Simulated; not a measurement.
## How far is PAW off for LaP?

```
La P
1.0
     0.00000    3.01250    3.01250
     3.01250    0.00000    3.01250
     3.01250    3.01250    0.00000
La P
1 1
Direct
  0.00000 0.00000 0.00000
  0.50000 0.50000 0.50000
```

Atom numbers follow the list: La1, P2.

The cell is COD entry 1538844, as deposited and not checked against the literature; nothing was relaxed.

All numbers are computed: DFT, PBE, PAW with the program's default frozen-core files, fully relativistic files with spin-orbit coupling; DFT, PBE, all-electron LAPW, Dirac equation with spin-orbit coupling.

For PAW: a Γ-centred 10×10×10 k mesh, Fermi–Dirac smearing of 0.03 eV, cutoff 420 eV, no spin polarisation. LAPW targets a basis error of 1 meV/atom. The runs share mesh, smearing and spin set-up. Plane-wave (PAW) pressures include the program's estimate of the Pulay term.

Stress and pressure are positive in compression.

Levels count from the Fermi level.

```tsv
quantity	PAW	LAPW
pressure (GPa)	0.99	1.01
highest filled level at L (eV)	-1.687	-1.688
lowest empty level at L (eV)	2.463	2.476
highest filled level at U (eV)	-0.892	-0.893
lowest empty level at U (eV)	1.366	1.367
highest filled level at X (eV)	-0.049	-0.048
lowest empty level at X (eV)	?	?
```

Task: Fill in "LAPW" for the row "lowest empty level at X (eV)".

Result: 2.849.

Task: What belongs in the row "lowest empty level at X (eV)", column "PAW"?

Result: 2.830.

Time and hardware: of two timed runs behind this (inputs of 2 atoms), the shorter took 22 s of wall time and the longer 67 s, on one thread of Intel Xeon Platinum 8259CL (Skylake/Cascade Lake). Launch command: `dft run input.yaml --threads 1 --pin off --max-ram 2048MiB --backend cpu --events-out ev --progress --plain --runs-dir out`. The hosts were shared, so the times are rough. The program was a development build.
